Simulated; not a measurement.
HfSeS (P3m1) from a database structure, relaxed with r2SCAN+rVV10. The symmetry is P3m1 (No. 156, trigonal); conventional cell a = 3.690 Å, c = 6.049 Å, 23.78 Å³ an atom. Around Hf lie 3 S at 2.54 Å and 3 Se at 2.67 Å; around Se lie 3 Hf at 2.67 Å; around S lie 3 Hf at 2.54 Å.

```
Hf Se S
1.0
     3.69017    0.00000    0.00000
    -1.84508    3.19578    0.00000
     0.00000    0.00000    6.04863
Hf Se S
1 1 1
Direct
  0.66667 0.33333 0.98787
  0.00000 0.00000 0.25352
  0.33333 0.66667 0.75861
```

The questions ask for values computed with a plane-wave code on this geometry. Calculated for a static, non-magnetic cell.

(1) Is there a gap with r2SCAN, and of what kind?

(2) How does the gap change from r2SCAN to PBE (12×12×4)?

(3) How does the gap change from r2SCAN to PBE+SOC (12×12×4)?

(4) What does G0W0@PBE with 212 empty bands, a screening cutoff of 120 eV and a 6×6×2 mesh give?

(5) What are ε∞ and the Born charges with PBE?

## Answers

(1) r2SCAN gives an indirect gap of 1.03 eV, from Γ to L; the least direct gap is 1.93 eV at Γ.

(2) With PBE the valence top lies at Γ and the conduction bottom at L, 0.70 eV higher; the smallest vertical gap, at Γ, is 1.61 eV. The gap differs by -0.33 eV from r2SCAN's.

(3) PBE+SOC gives an indirect gap of 0.57 eV, from Γ to L; the least direct gap is 1.43 eV at Γ. Spin-orbit coupling itself accounts for -0.13 eV. The gap differs by -0.46 eV from r2SCAN's.

(4) 1.47 eV (the shift on the mesh added to PBE's least gap). Over the mesh points the PBE gap of 0.69 eV becomes a quasiparticle gap of 1.46 eV (Γ to L), a change of +0.77 eV. Renormalisation factors Z lie between 0.70 and 0.75. No extrapolation in bands, cutoff or mesh was made for G0W0.

(5) The clamped-ion dielectric constant comes out as 12.3 along x and y, 5.7 along z. Born charges, averaged over directions: Hf +5.18, Se -2.44, S -2.73 e. The program warns that the response isn't settled on this k mesh.

Only the levels marked +SOC include spin-orbit coupling.

Time and hardware: 7 timed runs behind this (inputs of 3 atoms) took 22 s to 6.5 min of wall time each (median 2.3 min), on 2 threads of Arm Neoverse N1. Of these: PBE band structure, 22 s; r2SCAN single point, 36 s; r2SCAN+rVV10 relaxation, 3.7 min. Launch command: `dft run input.yaml --threads 2 --pin off --max-ram 2211MiB --backend cpu --events-out ev --progress --plain --runs-dir out`. The times give a sense of scale, and aren't a controlled comparison. The hosts were shared, so the times are rough. The program was a development build.
